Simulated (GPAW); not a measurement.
Here is a GPAW 26.7.0 calculation.

Contents of run.py:

```python
from ase import Atoms
from ase.dft.bandgap import bandgap
from ase.io import write
from ase.units import Bohr, GPa
from gpaw import GPAW, PW
from gpaw.elf import elf_from_dft_calculation

atoms = Atoms(['Lu', 'Se'],
              cell=[[0.0, 2.788, 2.788],
                    [2.788, 0.0, 2.788],
                    [2.788, 2.788, 0.0]],
              scaled_positions=[[0.0, 0.0, 0.0],
                                [0.5, 0.5, 0.5]],
              pbc=True)

calc = GPAW(mode=PW(800),
            xc='PBE',
            kpts={'size': (8, 8, 8), 'gamma': True},
            occupations={'name': 'fermi-dirac', 'width': 0.05},
            nbands=30,
            convergence={'density': 1e-05, 'energy': 1e-05},
            maxiter=150,
            txt='gpaw.txt')
atoms.calc = calc
energy = atoms.get_potential_energy()
forces = atoms.get_forces()
stress = atoms.get_stress()
calc.write('gs.gpw')
write('result.traj', atoms)
print(f'Energy: {energy:.6f} eV')
print('Forces (eV/A):')
print(forces.round(4))
print('Stress (GPa):', (stress / GPa).round(3))
print('Fermi level:', round(calc.get_fermi_level(), 4), 'eV')
print(f'Gap: {bandgap(calc)[0]:.4f} eV, direct: {bandgap(calc, direct=True)[0]:.4f} eV')

# fields on the real-space grid
write('density.cube', atoms, data=calc.get_pseudo_density() * Bohr**3)
write('potential.cube', atoms, data=calc.get_electrostatic_potential())
write('elf.cube', atoms, data=elf_from_dft_calculation(calc).data)
```

Potentials or basis: GPAW PAW data sets (gpaw-data 1.2.1), pw.

Run with:

```bash
$ OMP_NUM_THREADS=1 python run.py
```

Task: What does it give for the pressure?

Result: 3.2 GPa.

Task: What does it give for the band gap on the k mesh?

Result: None (metal or under the smearing width).

Caveat: one-centre terms of the f shell are cut off. The run has no spin-orbit coupling, so splittings on Lu are missing.

A run of the PBE single point behind this (2 atoms in its input) needed 34 s on one thread of Intel Xeon Platinum 8488C (Sapphire Rapids). The host was shared with other jobs, which can slow a run.
